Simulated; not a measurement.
The system is TiIN.

```
CELL_PARAMETERS angstrom
3.51500 0.00000 0.00000
0.00000 3.94100 0.00000
0.00000 0.00000 8.95500
ATOMIC_POSITIONS crystal
I 0.00000 0.00000 0.68500
I 0.50000 0.50000 0.31500
Ti 0.50000 0.00000 0.92000
Ti 0.00000 0.50000 0.08000
N 0.00000 0.00000 0.03000
N 0.50000 0.50000 0.97000
```

```yaml
Program: an electronic-structure code
Task: relaxation of cell and atoms
Functional: PBEsol
Potentials_or_basis: built-in PAW
Cutoff: "420 eV (not typed: the program's choice for these potentials)"
k_mesh: 6 × 5 × 3
Occupations: fermi-dirac, width 0.05 eV
Spin: no spin polarisation
```

At the start: volume 20.68 Å³/atom.

**Question.** Where does the relaxation end?

**Answer.** It ends after 7 steps; space group Pmmn (No. 59, to 0.05 Å).

The path:
| step | energy change (eV) | largest force (eV/Å) | volume (Å³) |
| --- | --- | --- | --- |
| 1 | 0.0000 | 0.9100 | 124.05 |
| 2 | -0.0485 | 0.4124 | 123.39 |
| 3 | -0.0827 | 0.0957 | 124.77 |
| 4 | -0.0859 | 0.0553 | 124.27 |
| 5 | -0.0865 | 0.0160 | 124.15 |
| 6 | -0.0866 | 0.0007 | 124.07 |
| 7 | -0.0867 | 0.0006 | 124.07 |

Final structure:
```xyz
6
Lattice="3.4878 0.0000 0.0000 0.0000 3.9430 0.0000 0.0000 0.0000 9.0217" Properties=species:S:1:pos:R:3 pbc="T T T"
I     0.0000    0.0000    6.1613
I     1.7439    1.9715    2.8604
Ti    1.7439    0.0000    8.3564
Ti    0.0000    1.9715    0.6652
N     0.0000    0.0000    0.3359
N     1.7439    1.9715    8.6857
```

Caveat: the plane-wave basis is chosen anew once the cell has moved, so the energies of steps on either side of that aren't comparable; this functional lacks dispersion, which binds the layers, so the pressure and a relaxed spacing across them are unreliable; the PAW data sets come from PBE, with cores solved anew for the run's functional, which leaves a small shift of forces and pressure.

Timing: the PBEsol cell relaxation behind this (6 atoms in its input) took 29 s on 2 threads of Arm Neoverse V2, with a peak memory of 0.46 GiB. Launch command: `dft run input.yaml --threads 2 --pin off --max-ram 5632MiB --backend cpu --events-out ev --progress --plain --runs-dir out`. The host was shared, and the program was a development build.
